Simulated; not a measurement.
SbAs: one input, then a changed one

The cell is COD entry 9001315, as deposited and not checked against the literature; nothing was relaxed. The listed cell was then made from it by scaling, straining or moving an atom.

First run: DFT, PBE, all-electron LAPW, scalar-relativistic.

Command: `dft run input.yaml --threads 1 --pin off --max-ram 2048MiB --backend cpu --events-out ev --progress --plain --runs-dir out` The run took 85 s on 1 thread of Intel(R) Xeon(R) Platinum 8375C CPU @ 2.90GHz (Ice Lake), with other jobs on the host.

```yaml
crystal:
  lattice:
    - [2.0127488605, 1.1620610964, 3.61233]
    - [-2.0127488605, 1.1620610964, 3.61233]
    - [0.0, -2.3241221929, 3.61233]
  atoms:
    - { symbol: Sb, position: [0.5, 0.5, 0.5] }
    - { symbol: As, position: [0.0110731855, 0.0110731855, 0.0110731855] }
kpoints:
  mp_grid: { grid: [11, 11, 11] }
scf:
  occupations: { method: fermi_dirac, width: 0.05 }
hamiltonian:
  xc: pbe
  pseudopotentials: { kind: all_electron, lapw: { basis_error: 0.001 } }
output:
  forces: true
  stress: true
  eigenvalues: true
```

Result: converged; pressure -0.59 GPa; largest force 0.527 eV/Å; no gap on the k mesh; 10 SCF iterations.

Spin–orbit coupling is left out, though it moves levels of the heavy atoms by tenths of an eV or more.

The input is then changed:

```diff
@@ -8,7 +8,7 @@
     - { symbol: As, position: [0.0110731855, 0.0110731855, 0.0110731855] }
 kpoints:
-  mp_grid: { grid: [11, 11, 11] }
+  mp_grid: { grid: [16, 16, 16], shift: [0.5, 0.5, 0.5] }
 scf:
-  occupations: { method: fermi_dirac, width: 0.05 }
+  occupations: { method: methfessel_paxton, width: 0.15 }
 hamiltonian:
   xc: pbe
```

**Question.** Predict the outcome of the changed run.

**Answer.** It converged; energy at zero smearing +1.1 meV/atom from the first run; pressure -0.59 GPa; largest force 0.511 eV/Å; no gap on the k mesh; 10 SCF iterations.
